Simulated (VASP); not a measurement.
Here is a VASP 6.6.1 calculation.

Contents of INCAR:

```
SYSTEM = FeN
  PREC = Accurate
  ENCUT = 600
  EDIFF = 1E-6
  ISMEAR = 0
  SIGMA = 0.1
  LREAL = .FALSE.
  LASPH = .TRUE.
  NELM = 150
  ALGO = Normal
  ISIF = 3
  LWAVE = .FALSE.
  LCHARG = .FALSE.
  ISPIN = 2
  MAGMOM = 3 0
  LORBIT = 11
  LMAXMIX = 4
  LDAU = .TRUE.
  LDAUTYPE = 1
  LDAUL = 2 -1
  LDAUU = 4.5 0
  LDAUJ = 1 0
  LDAUPRINT = 1
  GGA = PS
  IBRION = 2
  NSW = 40
  EDIFFG = -0.02
```

File KPOINTS:

```
regular mesh
0
G
  11 11 11
  0 0 0
```

File POSCAR:

```
FeN
1.0
   -0.0282610000      2.1745470000      2.1573930000
    2.1345920000     -0.0105420000      2.1396740000
    2.1261290000      2.1483650000     -0.0020800000
Fe N
1 1
Direct
    0.0000000000      0.0000000000      0.0000000000
    0.7500000000      0.7500000000      0.7500000000
```

Potentials or basis: VASP PAW PBE potentials, release 64 (Fe, N).

Run with:

```console
$ cat potpaw_PBE.64/Fe/POTCAR potpaw_PBE.64/N/POTCAR > POTCAR
$ mpirun -np 1 vasp_std > vasp.out
```

Problem. Estimate the net moment.

Solution. 4.04 μB per cell.

Problem. Estimate the relaxed volume.

Solution. 11.30 Å³/atom.

Problem. Estimate the band gap on the k mesh.

Solution. None (metal or under the smearing width).

Forces on the atoms (eV/Å):
```
Fe   0.001 -0.001 -0.004
N   -0.001  0.001  0.004
```

Caveat: the PAW data sets were made with another functional, which shifts forces and pressure a little; a cell with one magnetic atom can't hold antiferromagnetic order, which such compounds often take. Zero-point motion and thermal expansion aren't in these numbers.

Time and hardware: the PBEsol+U cell relaxation behind this (2 atoms in its input) took 11 min of wall time on one MPI rank of Intel Xeon 6975P-C (Granite Rapids). The host was shared with other jobs.
